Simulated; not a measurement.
Structure: an 8-atom cell of CsHF2 (I4/mcm) from a materials database, at its r2SCAN minimum. Space group I4/mcm (No. 140), tetragonal; conventional cell a = 6.113 Å, c = 7.817 Å, 18.26 Å³ an atom. Around Cs lie 8 F at 3.09 Å; around H lie 2 F at 1.14 Å; around F lie 1 H at 1.14 Å and 4 Cs at 3.09 Å.

```cif
data_structure
_symmetry_space_group_name_H-M 'I4/mcm'
_symmetry_Int_Tables_number 140
_cell_length_a 6.1129
_cell_length_b 6.1129
_cell_length_c 7.8168
_cell_angle_alpha 90.000
_cell_angle_beta 90.000
_cell_angle_gamma 90.000
_cell_volume 292.10
loop_
_atom_site_label
_atom_site_type_symbol
_atom_site_symmetry_multiplicity
_atom_site_Wyckoff_symbol
_atom_site_fract_x
_atom_site_fract_y
_atom_site_fract_z
_atom_site_occupancy
Cs1 Cs 4 a 0.00000 0.00000 0.75000 1
H1 H 4 d 0.00000 0.50000 0.00000 1
F1 F 8 h 0.36831 0.86831 0.50000 1
```

The questions ask for values computed with a PAW code on this geometry. Calculated for a static, non-magnetic cell.

Given (6×6×6 mesh): The PBE gap is direct at Γ: 6.66 eV.

Q: What does PBE+SOC give for the gap (6×6×6 mesh)?

A: The PBE+SOC gap is direct at Γ: 6.63 eV. The gap differs by -0.03 eV from PBE's.

Q: What does r2SCAN give for the gap (6×6×6 mesh)?

A: The r2SCAN gap is direct at Γ: 7.33 eV. The gap differs by +0.67 eV from PBE's.

Q: How does the gap change from PBE to HSE06 (4×4×4)?

A: The HSE06 gap is direct at Γ: 8.62 eV. The gap differs by +1.96 eV from PBE's.

Q: Roughly how does the cost of the PBE0 run (4×4×4) compare with r2SCAN's (6×6×6)?

A: About 14 times as much (5 core-minutes against 20 core-seconds, on 4 threads of Arm Neoverse V2 (shared host)).

Q: How strongly does the crystal screen a field with clamped ions (r2SCAN)?

A: The electronic dielectric tensor ε∞ is 2.07 along x and y, 2.06 along z. Born charges, averaged over directions: Cs +1.30, H +0.94, F -1.12 e.

Only the levels marked +SOC include spin-orbit coupling.

The meshes of the hybrids are coarse, so their gaps aren't converged to the digits shown.
